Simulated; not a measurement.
Rigid (111) slab of Al, space group Fm-3m (No. 225):

```
Al
1.0
     2.83943    0.00000    0.00000
    -1.41971    2.45902    0.00000
     0.00000    0.00000   23.95515
Al
4
Direct
  0.66667 0.33333 0.35483
  0.33333 0.66667 0.45161
  0.00000 0.00000 0.54724
  0.66667 0.33333 0.64434
```

All numbers below come from DFT PBEsol, scalar-relativistic, plane waves, PAW. Cutoff 420 eV; k points 12×12×1 on the computed 5-atom cell (Γ-centred); Gaussian smearing, width 0.10 eV; no spin polarisation. A dipole correction removes the field between periodic images along c.

An adatom of N is held over the places (i/3, j/3) of the 1×1 surface cell, counted from the highest atom (Al), and only its height relaxes; one adatom per 7.0 Å². This grid misses the bridge places.

Question: What is the energy landscape, counted from the lowest point of this grid?

Answer: Energies in eV:

```
i j=0   j=1   j=2
0  4.46  3.66  3.66
1  3.66  3.66  0.00
2  3.66  0.26  3.66
```

Heights over the highest slab atom in Å:

| i | j=0 | j=1 | j=2 |
| --- | --- | --- | --- |
| 0 | 1.83 | 1.45 | 1.45 |
| 1 | 1.45 | 1.45 | 0.36 |
| 2 | 1.45 | 0.43 | 1.45 |

Spin polarisation was left out, and a magnetic state may lie lower.

Wall-clock times, where recorded: PBEsol cell relaxation, 1.8 s on 4 threads; PBEsol relaxation (5 runs, 4 to 5 atoms), 17 s to 3.4 min each on one thread. They ran on Arm Neoverse V1 (where recorded). The times give a sense of scale, and aren't a controlled comparison. Some hosts were shared, so the times are rough. The program was a development build.
